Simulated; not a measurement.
Structure optimisation: silver, fcc

Theory: DFT, BLYP, plane waves (420 eV) with PAW, scalar-relativistic. The PAW files were generated under PBE, with cores re-solved for the functional.

k-point mesh 13×13×13, Fermi-Dirac smearing 0.1 eV, no spin polarisation. Cell and atoms relax.

Starting structure:

```
Ag
1.0
     0.00000    2.04310    2.04310
     2.04310    0.00000    2.04310
     2.04310    2.04310    0.00000
Ag
1
Direct
  0.00000 0.00000 0.00000
```

**Question.** The pressure at the start is 12.0 GPa. By how much does the volume change?

**Answer.** From 17.06 to 19.30 Å³ per atom, 13.1 %. The final cell has a = 4.258 Å.

**Question.** How much energy does the relaxation gain?

**Answer.** 73.1 meV per atom.

Path of the relaxation (the plane waves are chosen anew near the end, which can shift the energy a little):

```tsv
step	E − E(final) (meV/atom)	V (Å³/atom)	P (GPa)	max force (eV/Å)
0	73.13	17.057	12.02	0.000
1	2.22	19.675	-1.27	0.000
2	0.70	19.392	-0.33	0.000
3	0.57	19.299	0.00	0.000
4	0.00	19.299	-0.03	0.000
```

The BLYP relaxation behind this took 8.7 s of wall time on one thread (processor not recorded). The program was a development build.
